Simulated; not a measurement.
ReF7: field gradients at two levels of theory

Cell: a Materials Project structure (computed, not necessarily an observed phase), atoms as given.

```yaml
crystal:
  lattice:
    - [5.05829, 0.00000, 0.00000]
    - [-2.09924, 4.64362, 0.00000]
    - [-0.50432, -0.41549, 9.12546]
  atoms:
    - { symbol: Re, position: [0.13919, 0.86961, 0.75242] }
    - { symbol: Re, position: [0.86081, 0.13039, 0.24758] }
    - { symbol: F, position: [0.82564, 0.58063, 0.65308] }
    - { symbol: F, position: [0.17436, 0.41937, 0.34692] }
    - { symbol: F, position: [0.42899, 0.15953, 0.86403] }
    - { symbol: F, position: [0.57101, 0.84047, 0.13597] }
    - { symbol: F, position: [0.94366, 0.72909, 0.92177] }
    - { symbol: F, position: [0.05634, 0.27091, 0.07823] }
    - { symbol: F, position: [0.21662, 0.15048, 0.61149] }
    - { symbol: F, position: [0.78338, 0.84952, 0.38851] }
    - { symbol: F, position: [0.30297, 0.63493, 0.83809] }
    - { symbol: F, position: [0.69703, 0.36507, 0.16191] }
    - { symbol: F, position: [0.34651, 0.78303, 0.60978] }
    - { symbol: F, position: [0.65349, 0.21697, 0.39022] }
    - { symbol: F, position: [0.88691, 0.05272, 0.77714] }
    - { symbol: F, position: [0.11309, 0.94728, 0.22286] }
```

Atom numbers follow the list; atoms alike are taken as one site, whose name carries the number of the first.

First run. Level of theory: DFT, PBE, plane waves and PAW, scalar-relativistic, 420 eV cutoff, Γ-centred 5×5×3 k-points, Fermi–Dirac smearing 0.02 eV.

| site | atom | V_zz (10²¹ V/m²) | η |
| --- | --- | --- | --- |
| Re | 1 | 9.00 | 0.17 |
| F3 | 3 | 8.32 | 0.73 |
| F5 | 5 | 8.32 | 0.63 |
| F7 | 7 | 15.69 | 0.86 |
| F9 | 9 | 15.55 | 0.89 |
| F11 | 11 | 15.47 | 0.90 |
| F13 | 13 | 15.57 | 0.87 |
| F15 | 15 | 15.84 | 0.84 |

Second run. The same atoms and settings, except that the functional is r2SCAN and the cutoff is 500 eV.

**Question.** Given the first result, estimate the second.

**Answer.** 

```
site  atom   V_zz     η  change of V_zz
  Re     1   9.54  0.17           +0.54
  F3     3   8.74  0.73           +0.42
  F5     5   8.76  0.62           +0.44
  F7     7  16.56  0.83           +0.87
  F9     9  16.39  0.86           +0.84
 F11    11  16.32  0.87           +0.85
 F13    13  16.44  0.85           +0.87
 F15    15  16.67  0.81           +0.83
```

The largest change of V_zz is on F13, from 15.57 to 16.44. In per cent, |V_zz| changes by +6 on Re, +5 to +6 on F (all sites that start above 0.5).

Spin–orbit coupling is left out, which by the program's warning shifts gradients at and beside heavy atoms such as Re by some per cent, and by up to a factor of two.
For the second run: The largest force is 0.7 eV/Å, so the atoms aren't at the calculated equilibrium and relaxing them would move these values.

Timing: of two timed runs behind this (inputs of 16 atoms), the shorter took 42 s of wall time and the longer 1.7 min, on one thread of Arm Neoverse V2. Launch command: `dft run input.yaml --threads 1 --pin off --max-ram 2560MiB --backend cpu --events-out ev --progress --plain --runs-dir out`. The hosts were shared, so the times are rough. The program was a development build.
